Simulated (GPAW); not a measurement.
AlP in GPAW: convergence with plane-wave cutoff (eV)

Crystal: AlP.

```
P Al
1.0
     0.00000    2.72550    2.72550
     2.72550    0.00000    2.72550
     2.72550    2.72550    0.00000
P Al
1 1
Direct
  0.75000 0.75000 0.75000
  0.00000 0.00000 0.00000
```

```yaml
Program: GPAW 26.7.0
Task: convergence study
Functional: LDA
Potentials_or_basis: the program's PAW data sets (release 1.2.1) made for this functional
Cutoff: 200 eV
Basis: pw
k_mesh: 8 × 8 × 8
Occupations: fermi-dirac, width 0.05 eV
Spin: no spin polarisation
```

These are the settings of the first run; the series varies plane-wave cutoff (eV), with any setting tied to it.

Hardware: 1 thread of Arm Neoverse V2, with other jobs on the host.

Question: The values tried are 200, 250, 300, 350, 400, 500, 600, 800, 1000, loosest first. From which on does the energy stay within 1 meV/atom of the tightest run that finished?

Answer: From 600 on.

```csv
plane-wave cutoff (eV),"energy less the tightest run, at zero smearing (meV/atom)",pressure (GPa),SCF cycles,CPU time (s),peak memory (GiB)
200,9.50,-0.70,9,2.6,0.12
250,6.48,-0.70,9,2.9,0.12
300,3.85,-0.72,9,3,0.12
350,2.25,-0.70,9,4.4,0.12
400,1.58,-0.68,9,4.6,0.13
500,1.23,-0.67,9,4.3,0.13
600,0.85,-0.68,9,7.6,0.14
800,0.17,-0.67,9,11,0.16
1000,0.00,-0.67,9,14,0.18
```

Against the tightest run, the pressure stays within 0.1 GPa from 200 on. The tightest run that finished is the yardstick and may itself not be fully converged.
